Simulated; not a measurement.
## WSe$_{2}$: Ta on the W sites

Theory: DFT PBE+D3(BJ), scalar-relativistic, plane waves, PAW. Run with 420 eV cutoff, 6×6×6 k-mesh, Gaussian smearing of 0.10 eV, no spin polarisation.

Reference structure (relaxed):

```xyz
9
Lattice="0.0000 -5.6794 0.0000 -4.9185 2.8397 0.0000 0.0000 0.0000 -7.0056" Properties=species:S:1:pos:R:3 pbc="T T T"
W    -3.2790    0.0000    0.0000
W     0.0000    0.0000    0.0000
W    -1.6395   -2.8397    0.0000
Se   -1.6395   -0.9466   -5.3204
Se   -3.2790    1.8931   -5.3204
Se   -4.9185   -0.9466   -5.3204
Se   -1.6395   -0.9466   -1.6853
Se   -3.2790    1.8931   -1.6853
Se   -4.9185   -0.9466   -1.6853
```

Ta takes some of the 3 W sites (atoms counted from 1 in the order above); cell and atoms are relaxed within the symmetry of each ordered start. The mixing energy is per mixed site over the two end members in this structure and cell, which needn't be the stable phases, so a gain doesn't show that the mixture is stable. These are small ordered cells, not random alloys. Gaps are Kohn–Sham gaps over the whole zone.

A cell with an odd number of electrons and no spin polarisation is a metal by construction and may be lower with spin. Spin-orbit coupling is left out, which matters for the bands and energies of heavy elements.

End members: WSe2 at 21.74 Å³/atom and TaSe2 at 23.13 Å³/atom.

Q: Do W and Ta mix with a gain or a cost in energy here?

A: With a cost in all cells computed: 27.8 meV/site at x = 0.333 (sites 2), 28.2 meV/site at x = 0.667 (sites 1 2).

Q: How well does Vegard's rule hold for the volume?

A: The excess over the straight line is -0.46 % at x = 0.333, -0.80 % at x = 0.667.

Cost: 4 runs of about 10 core-minutes in all, on Intel Xeon Platinum 8259CL (Skylake/Cascade Lake) (shared hosts).